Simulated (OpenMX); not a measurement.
Crystal: SiC (Moissanite 3C).

```
Si C
1.0
     0.00000    2.17900    2.17900
     2.17900    0.00000    2.17900
     2.17900    2.17900    0.00000
Si C
1 1
Direct
  0.00000 0.00000 0.00000
  0.75000 0.75000 0.75000
```

Base run:

- Program: OpenMX 3.8.5
- Functional: PBE
- Potentials or basis: OpenMX 2013 PBE set, Si7.0-s2p2d1, C6.0-s2p2d1, grid cutoff 260 Ry
- k mesh: 11 × 11 × 11
- Occupations: fermi-dirac, width 0.05 eV
- Spin: no spin polarisation

Its results: band gap on the k mesh 1.46 eV, indirect (least direct gap 4.62 eV); pressure 4.7 GPa.

The run is repeated on the same cell with these changes: potentials or basis from OpenMX 2013 PBE set, Si7.0-s2p2d1, C6.0-s2p2d1, grid cutoff 260 Ry to OpenMX 2013 PBE set, Si7.0-s2p1d1, C6.0-s2p2, grid cutoff 300 Ry. What comes out?

Band gap on the k mesh 1.59 eV, indirect (least direct gap 4.72 eV); pressure 4.5 GPa.

Caveats: the basis of atomic orbitals isn't converged, which shifts pressures, moduli and gaps; an odd mesh through Γ misses points on the zone boundary, where band edges often lie (some runs); the mesh misses the band edges, which the band path finds closer together (some runs).

Not every run made on this cell is shown here.

Wall times with 2 atoms in the input: PBE single point, 53 s on one thread of Arm Neoverse V2; PBE band structure, 89 s on one thread of AMD EPYC 7571. Launch command: `openmx SiC.dat -nt 1 > SiC.std`. The times give a sense of scale, and aren't a controlled comparison. The hosts were shared with other jobs, which can slow a run.
